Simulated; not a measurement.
Crystal: LaTe2.

```
La Te
1.0
     4.55600    0.00000    0.00000
     0.00000    4.55600    0.00000
     0.00000    0.00000    9.17600
La Te
2 4
Direct
  0.00000 0.50000 0.72500
  0.50000 0.00000 0.27500
  0.00000 0.50000 0.36200
  0.50000 0.00000 0.63800
  0.50000 0.50000 0.00000
  0.00000 0.00000 0.00000
```

* Program: an electronic-structure code
* Task: single point
* Functional: PBE
* Potentials or basis: built-in PAW
* Cutoff: 420 eV (not typed: the program's choice for these potentials)
* k mesh: 6 × 6 × 3
* Occupations: fermi-dirac, width 0.05 eV
* Spin: no spin polarisation

On this cell: pressure 0.9 GPa; largest force 0.144 eV/Å; band gap on the k mesh none (metal or under the smearing width).

The same run follows on a disturbed copy (atoms moved at random, drawn with an rms of 0.05 Å):

```xyz
6
Lattice="4.5560 0.0000 0.0000 0.0000 4.5560 0.0000 0.0000 0.0000 9.1760" Properties=species:S:1:pos:R:3 pbc="T T T"
La    0.0020    2.2625    6.6413
La    2.2602   -0.0316    2.5133
Te    0.0572    2.2881    3.3348
Te    2.2311   -0.0015    5.8496
Te    2.2685    2.3121   -0.0513
Te   -0.0014    0.0241   -0.0268
```

Question: What does the disturbed cell give?

Answer: The energy (extrapolated to zero smearing) moves by +4.3 meV/atom; pressure 1.0 GPa; largest force 0.305 eV/Å; band gap on the k mesh none (metal or under the smearing width).

Forces on the atoms (eV/Å):
```
La  -0.136  0.091  0.033
La   0.203  0.180 -0.094
Te  -0.282 -0.115  0.013
Te   0.215 -0.020 -0.205
Te   0.073 -0.124  0.184
Te  -0.073 -0.012  0.070
```

Stress tensor (GPa, compression positive):
```
 0.92  0.03 -0.11
 0.03  0.93 -0.02
-0.11 -0.02  1.00
```

Run times: of two timed runs behind this (PBE single point; inputs of 6 atoms), the shorter needed 9.4 s of wall time and the longer 41 s, on 2 threads of Intel Xeon at 2.7 GHz. Launch command: `dft run input.yaml --threads 2 --pin off --max-ram 5120MiB --backend cpu --events-out ev --progress --plain --runs-dir out`. The hosts were shared, so the times are rough. The program was a development build.
